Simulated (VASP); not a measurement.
# CaS (Fm-3m) in VASP: further runs

CaS is run at these levels: RPBE; tasks: single point, relaxation of cell and atoms.

Program: VASP 6.6.1. These are calculated values, not measurements. Logs are shortened: lines on timing, memory, paths and dates and some standing lists are left out, and cuts for length are marked.

**1. The cell of the first run**

The structure is cubic, space group Fm-3m (No. 225). The conventional cell has a = 5.787 Å, b = 5.787 Å, c = 5.787 Å, α = 90.00°, β = 90.00°, γ = 90.00°. Within 3.8 Å of Ca (site symmetry m-3m) lie 6 S at 2.89 Å. Within 3.8 Å of S (site symmetry m-3m) lie 6 Ca at 2.89 Å.

**2. Single point, RPBE**

INCAR reads:

```
PREC     = Accurate       # precision mode
ENCUT    = 500            # plane-wave cutoff, eV
EDIFF    = 1E-6           # SCF threshold, eV
ISMEAR   = 0              # smearing method
SIGMA    = 0.01           # smearing width, eV
LREAL    = F              # projectors in reciprocal space
LASPH    = T              # aspherical terms in the spheres
NELM     = 120            # most SCF steps
ALGO     = Normal         # electronic algorithm
ISIF     = 2              # what is computed and relaxed
LWAVE    = F              # write WAVECAR
LCHARG   = T              # write CHGCAR
GGA      = RP             # functional
LELF     = T              # ELF
LVHAR    = T            
NBANDS   = 15             # bands
GGA_COMPAT= F
```

KPOINTS reads:

```
Automatic mesh
0
Gamma
  8 8 8
```

POSCAR reads:

```
CaS
1.0
    0.0000000000      2.8935591281      2.8935591281
    2.8935591281      0.0000000000      2.8935591281
    2.8935591281      2.8935591281      0.0000000000
Ca S
1 1
Direct
    0.0000000000      0.0000000000      0.0000000000
    0.5000000000      0.5000000000      0.5000000000
```

Potentials or basis: VASP PAW PBE potentials, release 64 (Ca_sv, S).

Run with:

```console
cat potpaw_PBE.64/Ca_sv/POTCAR potpaw_PBE.64/S/POTCAR > POTCAR
mpirun -np 1 vasp_std > vasp.out
```

OUTCAR:

```text
PREC = Accurate
   ENCUT = 500
   EDIFF = 1E-6
   ISMEAR = 0
   LREAL = F
   LASPH = T
   NELM = 120
   ISIF = 2
   GGA = RP

 ion  position               nearest neighbor table
   1  0.000  0.000  0.000-   2 2.89   2 2.89   2 2.89   2 2.89   2 2.89   2 2.89
   2  0.500  0.500  0.500-   1 2.89   1 2.89   1 2.89   1 2.89   1 2.89   1 2.89

  LATTYP: Found a face centered cubic cell.
 ALAT       =     5.7871182562

  Lattice vectors:

 A1 = (   0.0000000000,   2.8935591281,   2.8935591281)
 A2 = (   2.8935591281,   0.0000000000,   2.8935591281)
 A3 = (   2.8935591281,   2.8935591281,   0.0000000000)

Analysis of symmetry for initial positions (statically):
=====================================================================
 Subroutine PRICEL returns:
 Original cell was already a primitive cell.

 Routine SETGRP: Setting up the symmetry group for a
 face centered cubic supercell.

 Subroutine GETGRP returns: Found 48 space group operations
 (whereof 48 operations were pure point group operations)
 out of a pool of 48 trial point group operations.

The static configuration has the point symmetry O_h .

Analysis of symmetry for dynamics (positions and initial velocities):
=====================================================================
 Subroutine PRICEL returns:
 Original cell was already a primitive cell.

 Routine SETGRP: Setting up the symmetry group for a
 face centered cubic supercell.

 Subroutine GETGRP returns: Found 48 space group operations
 (whereof 48 operations were pure point group operations)
 out of a pool of 48 trial point group operations.

The dynamic configuration has the point symmetry O_h .

 Subroutine INISYM returns: Found 48 space group operations
 (whereof 48 operations are pure point group operations),
 and found     1 'primitive' translations

----------------------------------------------------------------------------------------

                                     Primitive cell

  volume of cell :      48.4537

  direct lattice vectors                    reciprocal lattice vectors
     0.000000000  2.893559128  2.893559128    -0.172797575  0.172797575  0.172797575
     2.893559128  0.000000000  2.893559128     0.172797575 -0.172797575  0.172797575
     2.893559128  2.893559128  0.000000000     0.172797575  0.172797575 -0.172797575

  length of vectors
     4.092110562  4.092110562  4.092110562     0.299294179  0.299294179  0.299294179

  position of ions in fractional coordinates (direct lattice)
     0.000000000  0.000000000  0.000000000
[... 83 lines left out ...]
   NFREE  =      0    steps in history (QN), initial steepest desc. (CG)
   ISIF   =      2    stress and relaxation
   ISYM   =      2    0-nonsym 1-usesym 2-fastsym
   POTIM  = 0.5000    time-step for ionic-motion
   TEBEG  =    0.0;   TEEND  =   0.0 temperature during run
   PSTRESS=    0.0 pullay stress
   NELECT =      16.0000    total number of electrons
   NUPDOWN=      -1.0000    fix difference up-down
   EMIN   =  10.00;   EMAX   =-10.00  energy-range for DOS
   EFERMI =   0.00;   METHOD = LEGACY
   ISMEAR =     0;   SIGMA  =   0.01  broadening in eV -4-tet -1-fermi 0-gaus
   EFERMI_NEDOS =   21; number of points for ismear=-14 and -15
   IALGO  =     38    algorithm
   IMIX   =      4    mixing-type and parameters
     AMIX     =   0.40;   BMIX     =  1.00
     AMIX_MAG =   1.60;   BMIX_MAG =  1.00
  volume/ion in A,a.u.               =      24.23       163.49
  Fermi-wavevector in a.u.,A,eV,Ry     =   1.131547  2.138313 17.420870  1.280398
  Thomas-Fermi vector in A             =   2.268246
   LORBIT       =      0    0 simple, 1 ext, 2 COOP (PROOUT), +10 PAW based schemes
   GGA     = RP    functional components
   LHFCALC =     F    Hartree Fock is set to
   AEXX    =    0.0000 exact exchange contribution
   IVDW    =     0    specifies the selected vdW correction
   LEPSILON=     F    determine dielectric tensor
   LRPA    =     F    only Hartree local field effects (RPA)
 non-spin polarized calculation
 Gauss-broadening in eV      SIGMA  =   0.01
  energy-cutoff  :      500.00
  volume of cell :       48.45
 maximum number of plane-waves:      1249
 NGX is ok and might be reduce to    30
   NGX = 15   NGY = 15   NGZ = 15

 number of electron      15.9999999 magnetization

 Free energy of the ion-electron system (eV)
  ---------------------------------------------------
  ext. energy  EPLUGINS =         0.00000000
  ---------------------------------------------------
  free energy    TOTEN  =        -9.79260283 eV

  energy without entropy =       -9.79260283  energy(sigma->0) =       -9.79260283

 E-fermi :   2.6377     XC(G=0):  -8.9009

 val. band max:        2.5023893118   @ k =   0.0000   0.0000   0.0000
 cond. band min:       5.0824354684   @ k =   0.5000   0.5000   0.0000
 fundamental gap:      2.5800461566
 Fermi energy:         2.6377378115

 k-point     1 :       0.0000    0.0000    0.0000
  band No.  band energies     occupation
      1     -36.9868      2.00000
      2     -17.8989      2.00000
      3     -17.8989      2.00000
      4     -17.8989      2.00000
      5      -8.6517      2.00000
      6       2.5024      2.00000
      7       2.5024      2.00000
      8       2.5024      2.00000
      9       6.5509      0.00000
     10       6.7671      0.00000
     11       6.7671      0.00000
     12       6.7671      0.00000
     13       7.2774      0.00000
     14       7.2774      0.00000
[... 401 lines left out ...]
      2     -18.0043      2.00000
      3     -17.9379      2.00000
      4     -17.9196      2.00000
      5      -7.9706      2.00000
      6       0.0587      2.00000
      7       1.1236      2.00000
      8       1.4356      2.00000
      9       7.5137      0.00000
     10       7.8149      0.00000
     11       8.8471      0.00000
     12       9.1080      0.00000
     13       9.3904      0.00000
     14      10.3639      0.00000
     15      11.5332      0.00000

 [... further k-points ...]
[... 5 lines left out ...]
  --------------------------------------------------------------------------------------
  -------------------------------------------------------------------------------------
  Total        0.0314728      0.0314728      0.0314728     -0.0000000      0.0000000      0.0000000
  in kB        1.0406855      1.0406855      1.0406855     -0.0000000      0.0000000      0.0000000
  external PRESSURE =       1.0406855 kB  Pullay stress =       0.0000000 kB

 VOLUME and BASIS-vectors are now :
 -----------------------------------------------------------------------------
  energy-cutoff  :      500.00
  volume of cell :       48.45
      direct lattice vectors                 reciprocal lattice vectors
     0.000000000  2.893559128  2.893559128    -0.172797575  0.172797575  0.172797575
     2.893559128  0.000000000  2.893559128     0.172797575 -0.172797575  0.172797575
     2.893559128  2.893559128  0.000000000     0.172797575  0.172797575 -0.172797575

 POSITION                                       TOTAL-FORCE (eV/Angst)
 -----------------------------------------------------------------------------------
      0.00000      0.00000      0.00000         0.000000      0.000000      0.000000
      2.89356      2.89356      2.89356        -0.000000     -0.000000     -0.000000
 -----------------------------------------------------------------------------------
    total drift:                               -0.000000      0.000000      0.000000

  FREE ENERGIE OF THE ION-ELECTRON SYSTEM (eV)
  ---------------------------------------------------
  free  energy   TOTEN  =        -9.7926028336 eV

  energy  without entropy=       -9.7926028336  energy(sigma->0) =       -9.79260283
```

OSZICAR:

```text
N       E                     dE             d eps       ncg     rms          rms(c)
DAV:   1     0.105529926501E+03    0.10553E+03   -0.75674E+03   878   0.969E+02
DAV:   2    -0.535626806399E+01   -0.11089E+03   -0.10574E+03  1073   0.242E+02
DAV:   3    -0.983840978435E+01   -0.44821E+01   -0.44533E+01  1225   0.474E+01
DAV:   4    -0.100265531208E+02   -0.18814E+00   -0.18808E+00  1266   0.851E+00
DAV:   5    -0.100281097751E+02   -0.15567E-02   -0.15565E-02  1204   0.837E-01    0.553E+00
DAV:   6    -0.976990247453E+01    0.25821E+00   -0.42336E-01  1010   0.333E+00    0.383E+00
DAV:   7    -0.977719787688E+01   -0.72954E-02   -0.12903E-01  1126   0.222E+00    0.206E+00
DAV:   8    -0.979240994962E+01   -0.15212E-01   -0.32221E-02   962   0.137E+00    0.432E-01
DAV:   9    -0.979181249634E+01    0.59745E-03   -0.12097E-03  1101   0.322E-01    0.101E-01
DAV:  10    -0.979249396090E+01   -0.68146E-03   -0.76485E-04  1003   0.181E-01    0.436E-02
DAV:  11    -0.979260129328E+01   -0.10733E-03   -0.21511E-04  1010   0.107E-01    0.358E-02
DAV:  12    -0.979260379836E+01   -0.25051E-05   -0.12711E-05  1131   0.241E-02    0.379E-03
DAV:  13    -0.979260283356E+01    0.96479E-06   -0.62507E-07   782   0.735E-03
   1 F= -.97926028E+01 E0= -.97926028E+01  d E =-.911417E-84
```

Run time: 15 s. Hardware: 1 thread of AMD EPYC 9R45 (Zen 5), shared host; peak memory 0.14 GiB.

Results:

- Free energy: -9.7926 eV
- Pressure: 0.1 GPa
- Band gap on the k mesh: 2.58 eV (least direct gap 3.34 eV)

Levels at points of the mesh, in eV from the valence-band top:
| k point | band 5 | band 6 | band 7 | band 8 | band 9 | band 10 | band 11 | band 12 |
| --- | --- | --- | --- | --- | --- | --- | --- | --- |
| (0.00, 0.00, 0.00) | -11.15 | 0.00 | 0.00 | 0.00 | 4.05 | 4.26 | 4.26 | 4.26 |
| (0.50, 0.00, 0.00) | -10.45 | -2.87 | -1.05 | -1.05 | 5.26 | 5.99 | 6.12 | 6.12 |
| (0.50, 0.50, 0.00) | -10.59 | -2.14 | -0.76 | -0.76 | 2.58 | 5.55 | 5.94 | 6.60 |

Caveat: the PAW data sets were made with another functional, which shifts forces and pressure a little. A k mesh can miss the band edges.

**3. Relaxation of cell and atoms, RPBE**

INCAR reads:

```
SYSTEM = CaS
PREC = Accurate ; ENCUT = 500
EDIFF = 1E-7 ; ISMEAR = 0
SIGMA = 0.01 ; LREAL = .FALSE.
LASPH = .TRUE. ; NELM = 120
ALGO = Normal ; ISIF = 3
LWAVE = .FALSE. ; LCHARG = .FALSE.
GGA = RP ; IBRION = 2
NSW = 80 ; EDIFFG = -0.001
GGA_COMPAT = .FALSE. ; NELMIN = 4
```

KPOINTS reads:

```
Automatic mesh
0
G
  8 8 8
  0 0 0
```

POSCAR is that of step 2.

Potentials or basis: VASP PAW PBE potentials, release 64 (Ca_sv, S).

Run with:

```console
cat potpaw_PBE.64/Ca_sv/POTCAR potpaw_PBE.64/S/POTCAR > POTCAR
mpirun -np 1 vasp_std > vasp.out
```

Wall time 26 s (1 thread of AMD EPYC 9R45 (Zen 5), shared host); peak memory 0.15 GiB.

The run converged. Its results:

```
Free energy                           : -9.7926 eV
Relaxed volume                        : 24.28 Å³/atom
Relaxed cell                          : a = 4.095 Å, b = 4.095 Å, c = 4.095 Å, α = 60.00°, β = 60.00°, γ = 60.00°
Space group after relaxing (to 0.1 Å) : Fm-3m (No. 225)
Energy gained by relaxing             : 0.0 meV/atom
Ionic steps                           : 3
Pressure after relaxing               : 0.0 GPa
Band gap on the k mesh                : 2.58 eV (least direct gap 3.34 eV)
```

Final structure:
```cif
data_structure
_symmetry_space_group_name_H-M 'P 1'
_symmetry_Int_Tables_number 1
_cell_length_a 4.0948
_cell_length_b 4.0948
_cell_length_c 4.0948
_cell_angle_alpha 60.000
_cell_angle_beta 60.000
_cell_angle_gamma 60.000
_cell_volume 48.55
loop_
_atom_site_label
_atom_site_type_symbol
_atom_site_fract_x
_atom_site_fract_y
_atom_site_fract_z
_atom_site_occupancy
Ca1 Ca 0.00000 0.00000 0.00000 1
S1 S 0.50000 0.50000 0.50000 1
```

Levels at points of the mesh, in eV from the valence-band top:
| k point | band 5 | band 6 | band 7 | band 8 | band 9 | band 10 | band 11 | band 12 |
| --- | --- | --- | --- | --- | --- | --- | --- | --- |
| (0.00, 0.00, 0.00) | -11.15 | 0.00 | 0.00 | 0.00 | 4.04 | 4.26 | 4.26 | 4.26 |
| (0.50, 0.00, 0.00) | -10.45 | -2.87 | -1.04 | -1.04 | 5.25 | 5.98 | 6.12 | 6.12 |
| (0.50, 0.50, 0.00) | -10.59 | -2.14 | -0.76 | -0.76 | 2.58 | 5.55 | 5.93 | 6.59 |

Caveat: the PAW data sets were made with another functional, which shifts forces and pressure a little. A k mesh can miss the band edges.
